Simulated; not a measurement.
Level of theory: DFT, PBE, PAW with the program's default frozen-core files, scalar-relativistic.

Each compound is held at the geometry listed; prototypes and MP cells needn't be known phases (conventional cell, sites, settings):

TlCl: Pm-3m, a = 3.83 Å, b = 3.83 Å, c = 3.83 Å, α = 90.00°, β = 90.00°, γ = 90.00°; Tl 1a (0.000 0.000 0.000), Cl 1b (0.500 0.500 0.500); COD 9008794, reported, may be off; 8×8×8 k mesh, smearing 0.02 eV, no spin
CoCl2: R-3m, a = 3.54 Å, b = 3.54 Å, c = 17.43 Å, α = 90.00°, β = 90.00°, γ = 120.00°; Co 3a (0.000 0.000 0.000), Cl 6c (0.000 0.000 0.250); COD 9009126, reported, may be off; 11×11×11 k mesh, smearing 0.08 eV, cell moment 3.0 μB from parallel starts
MnCl2: R-3m, a = 3.69 Å, b = 3.69 Å, c = 17.47 Å, α = 90.00°, β = 90.00°, γ = 120.00°; Mn 3a (0.000 0.000 0.000), Cl 6c (0.000 0.000 0.250); COD 9009130, reported, may be off; 11×11×11 k mesh, smearing 0.05 eV, cell moment 5.0 μB from parallel starts
RbCl: Pm-3m, a = 3.74 Å, b = 3.74 Å, c = 3.74 Å, α = 90.00°, β = 90.00°, γ = 90.00°; Rb 1a (0.000 0.000 0.000), Cl 1b (0.500 0.500 0.500); COD 1011313, reported; 7×7×7 k mesh, smearing 0.02 eV, no spin
AgCl: Pm-3m, a = 3.43 Å, b = 3.43 Å, c = 3.43 Å, α = 90.00°, β = 90.00°, γ = 90.00°; Ag 1a (0.000 0.000 0.000), Cl 1b (0.500 0.500 0.500); MP-relaxed cell mp-726265; 9×9×9 k mesh, smearing 0.01 eV, no spin

Semilocal functionals give too small gaps and can close them; gaps under 0.4 eV may also close off the mesh.

Spin–orbit coupling is left out, though it moves levels of the heavy atoms by tenths of an eV or more.

The table gives the Bader charge on Cl.

```json
{"compound": "TlCl (Pm-3m)", "charge": "-0.70 e", "gap": "2.08 eV"}
{"compound": "CoCl2 (R-3m)", "charge": "-0.55 e", "gap": "0.32 eV"}
{"compound": "MnCl2 (R-3m)", "charge": "-0.67 e", "gap": "1.71 eV"}
{"compound": "RbCl (Pm-3m)", "charge": "-0.82 e", "gap": "5.75 eV"}
{"compound": "AgCl (Pm-3m)", "charge": "-0.58 e", "gap": "0.57 eV"}
```

Time and hardware: 5 timed runs behind this (inputs of 2 to 3 atoms) took 8.1 to 45 s of wall time each (median 12 s), on one thread of Intel Xeon Platinum 8375C (Ice Lake), where recorded. Some hosts were shared, so the times are rough. The program was a development build.
